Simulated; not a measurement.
Wanted: the native input for a run.

```
Task                                : band structure
Functional                          : HSEsol
Potentials or basis                 : built-in PAW
Cutoff                              : 420 eV (not typed: the program's choice for these potentials)
k mesh                              : 4 × 4 × 4
Occupations                         : fermi-dirac, width 0.05 eV
Spin                                : no spin polarisation
Path                                : [["G", "X", "W", "K", "G", "L", "U", "W", "L", "K"], ["U", "X"]]
Points for each segment of the path : 4
```

Crystal: ScAs.

```xyz
2
Lattice="0.0000 2.7320 2.7320 2.7320 0.0000 2.7320 2.7320 2.7320 0.0000" Properties=species:S:1:pos:R:3 pbc="T T T"
As    2.7320    2.7320    2.7320
Sc    0.0000    0.0000    0.0000
```

These files were run (other wordings do the same):

input.yaml

```yaml
crystal:
  lattice:
    - [0.0, 2.732, 2.732]
    - [2.732, 0.0, 2.732]
    - [2.732, 2.732, 0.0]
  atoms:
    - { symbol: As, position: [0.5, 0.5, 0.5] }
    - { symbol: Sc, position: [0.0, 0.0, 0.0] }
hamiltonian:
  xc:
    exchange: hjs_pbesol
    correlation: pbesol
    exx: { coeff: 0.25, omega: 0.207 }
  pseudopotentials: { kind: paw }
kpoints:
  mp_grid: { grid: [4, 4, 4] }
  band_path:
    path:
      - [[0.0, 0.0, 0.0], [0.5, 0.0, 0.5], [0.5, 0.25, 0.75], [0.375, 0.375, 0.75], [0.0, 0.0, 0.0], [0.5, 0.5, 0.5], [0.625, 0.25, 0.625], [0.5, 0.25, 0.75], [0.5, 0.5, 0.5], [0.375, 0.375, 0.75]]
      - [[0.625, 0.25, 0.625], [0.5, 0.0, 0.5]]
    npoints: 4
scf:
  occupations: { method: fermi_dirac, width: 0.05 }
  n_extra_bands: 6
output:
  forces: true
  stress: true
  eigenvalues: true
  fatbands: false
  write_density: true
  write_potential: true
  elf: true
  volumetric_format: npy
```

Potentials or basis: built-in PAW.

Run with:

```console
$ dft run input.yaml --threads 2 --pin off --max-ram 5632MiB --backend cpu --events-out ev --progress --plain --runs-dir out
```

Results of the run:

The pressure is -2.4 GPa and the band gap on the k mesh is none (metal or under the smearing width).

Caveat: the k mesh is coarse (spacing up to 0.50 Å⁻¹), so the values aren't converged, least of all with exact exchange; the PAW data sets come from PBE, with cores solved anew for the run's functional, which leaves a small shift of forces and pressure; the thresholds are loose for stress.

Wall time 51 s on 2 threads of Intel(R) Xeon(R) Platinum 8488C (Sapphire Rapids), on a shared host, peak memory 0.72 GiB.
